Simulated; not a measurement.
## EuO: predicting SCF behaviour

The cell (2 atoms) is EuO as a measured crystal structure (space group Fm-3m). Source: COD entry 9008633; the sample's temperature and pressure aren't taken into account, and it need not be the stable phase.

```yaml
crystal:
  lattice:
    - [0.00000, 2.57195, 2.57195]
    - [2.57195, 0.00000, 2.57195]
    - [2.57195, 2.57195, 0.00000]
  atoms:
    - { symbol: Eu, position: [0.00000, 0.00000, 0.00000] }
    - { symbol: O, position: [0.50000, 0.50000, 0.50000] }
```

Numbers behind element symbols give the atom's place in this list.

These are results of a development build ahead of 0.2.0, DFT, PBE+U, PAW, plane waves, scalar-relativistic, not measurements.

```
Hubbard term (Dudarev form) : U − J = 3.6 eV on Eu f, on Löwdin-orthonormalised all-electron atomic orbitals
Plane-wave cutoff           : 420 eV
k-point mesh                : 7×7×7 (Γ-centred)
Occupations                 : Fermi–Dirac smearing, 0.03 eV
Spin                        : collinear, starting moments Eu1 7.00 μB
```

The total moment includes the space between the atomic spheres.

The starting density is a sum of atomic densities. β is the mixing step of the charge; the magnetisation has a step of its own, which the program sets unless it is named.

Spin–orbit coupling is left out, so orbital moments of the f shell are missing. The cell's symmetry can hold the f shell in a filling that isn't the lowest. A static U favours moments and orbital order; the result depends on U and need not be the measured state. With one magnetic atom in the cell its copies can only be parallel; orders in a larger cell may lie lower. Only one magnetic start was run, with no search, so the state need not be the lowest.

Default run: converged in 12 iterations, spin-polarised, site moments Eu1 6.72 μB, total 7.00 μB per cell, no gap on the k-mesh. The search for lower states is off, and runs that name a mixer don't switch to direct minimisation.

Task: What happens with Broyden, β 0.5, history 16, no preconditioner (limit 70 iterations)?

Result: Converged in 14 iterations: the same free energy.

Task: Outcome with k-point mesh 4x4x4 (limit 70 iterations)?

Result: Converged in 13 iterations: free energy shifted by +2.2 meV/atom, pressure -0.6 GPa against -0.3.

Task: What happens with 0 bands beyond the filled ones (limit 70 iterations)?

Result: Input refused. inconsistent input (scf.n_extra_bands): n_bands = 12 cannot host the net starting moment |Σ_I m_I| = 7.0000 μB: with N_el = 23 the majority spin channel must hold (N_el + |M|)/2 = 15.0000 electrons at no more than one per band — at least 15 bands (12 bands cap the reachable moment at 2·n_bands − N_el = 1.0000 μB) [...]

Task: Change to Fermi–Dirac smearing, width 0.05 eV (limit 70 iterations). Does it converge, and to what?

Result: Converged in 12 iterations: free energy shifted by -0.5 meV/atom, zero-width estimate unchanged.

Task: Outcome with Broyden, β 1.0, history 4, no preconditioner (limit 70 iterations)?

Result: Converged in 13 iterations: the same free energy.

Task: Rank these settings by the iterations they needed, fewest first.
A. Broyden, β 1.0, history 4, no preconditioner
B. Broyden, β 0.5, preconditioner Resta
C. Broyden, β 0.5, history 16, no preconditioner
D. default SCF settings

Result: D (12), A (13), C (14), B (15).

Time and hardware: 6 of the runs behind this (inputs of 2 atoms) took 1.1 to 1.8 s of wall time each (median 1.7 s), on 2 threads of Arm Neoverse V2. Launch command: `dft run input.yaml --threads 2 --pin off --max-ram 5120MiB --backend cpu --events-out ev --progress --plain --runs-dir out`. The machines were shared, so the times are rough.
